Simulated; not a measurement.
# YOF: structure types compared

2 trial structures of YOF are relaxed, then compared.

Program: an electronic-structure code. Level of theory: DFT PBE, scalar-relativistic, plane waves, PAW. These are calculated values, not measurements.

**1. Starting point**

Symmetry: R-3m, No. 166, trigonal system. The conventional cell has a = 3.797 Å, b = 3.797 Å, c = 18.890 Å, α = 90.00°, β = 90.00°, γ = 120.00°. Around Y (site symmetry 3m) lie 4 O at 2.24 to 2.35 Å and 4 F at 2.41 to 2.47 Å. O (site symmetry 3m) has 4 Y at 2.24 to 2.35 Å as nearest neighbours. Around F (site symmetry 3m) lie 4 Y at 2.41 to 2.47 Å.

As a file:

```cif
data_structure
_symmetry_space_group_name_H-M 'R-3m:H'
_symmetry_Int_Tables_number 166
_cell_length_a 3.7970
_cell_length_b 3.7970
_cell_length_c 18.8900
_cell_angle_alpha 90.000
_cell_angle_beta 90.000
_cell_angle_gamma 120.000
_cell_volume 235.85
loop_
_atom_site_label
_atom_site_type_symbol
_atom_site_symmetry_multiplicity
_atom_site_Wyckoff_symbol
_atom_site_fract_x
_atom_site_fract_y
_atom_site_fract_z
_atom_site_occupancy
Y1 Y 6 c 0.33333 0.66667 0.90787 1
O1 O 6 c 0.33333 0.66667 0.78367 1
F1 F 6 c 0.66667 0.33333 0.70533 1
```

This is candidate A: structure reported for this formula (R-3m, No. 166).

**2. A first look at the start (candidate A)**

Contents of input.yaml:

```yaml
crystal:
  lattice:
    - [1.8985003338, 1.0960996788, 6.29667]
    - [-1.8985003338, 1.0960996788, 6.29667]
    - [0.0, -2.1921993576, 6.29667]
  atoms:
    - { symbol: "Y", position: [0.2412, 0.2412, 0.2412] }
    - { symbol: "Y", position: [0.7588, 0.7588, 0.7588] }
    - { symbol: O, position: [0.117, 0.117, 0.117] }
    - { symbol: O, position: [0.883, 0.883, 0.883] }
    - { symbol: F, position: [0.372, 0.372, 0.372] }
    - { symbol: F, position: [0.628, 0.628, 0.628] }
basis:
  ecutwfc: 420
kpoints:
  mp_grid: { grid: [6, 6, 6] }
hamiltonian:
  xc: pbe
scf:
  occupations: { method: gaussian, width: 0.1 }
  lower_state_search: "off"
output:
  forces: true
  stress: true
  eigenvalues: true
```

Launch:

```bash
> dft run input.yaml --threads 1 --pin off --max-ram 2560MiB --backend cpu --events-out ev --progress --plain --runs-dir out
```

The log of the run, cut to the lines that bear on the results:

```text
[...]
SCF converged after 7 iterations
Free energy (F): -10461.554655 eV
[...]
E sigma→0 (E₀):  -10461.554655 eV
Fermi energy:    10.608935 eV
[...]
--- Forces (eV/Å), atoms counted from 1 ---
  atom   1  Y      0.00000000     0.00000000     0.20371197
  atom   2  Y     -0.00000000    -0.00000000    -0.20371197
  atom   3  O      0.00000000     0.00000000     1.00036569
  atom   4  O     -0.00000000    -0.00000000    -1.00036569
  atom   5  F     -0.00000000    -0.00000000    -0.41083933
  atom   6  F      0.00000000     0.00000000     0.41083933
[...]
--- Stress (GPa, compression-positive) ---
        4.518930       0.000000      -0.000000
        0.000000       4.518930      -0.000000
       -0.000000      -0.000000       0.980979
  P = ⅓ Tr σ = 3.3396 GPa (33.396 kbar)
--- Band table (eV; the first three rows and the last of 32) ---
[...]
```

Wall time 4 s (1 thread of Arm Neoverse V2, shared host); peak memory 0.35 GiB.

From the probe: pressure 3.3 GPa, largest force 1.00 eV/Å, gap on this mesh 4.91 eV. Stress or forces are large, so a loose relaxation on a coarse mesh comes first.

(Continued in part 2 of 4.)
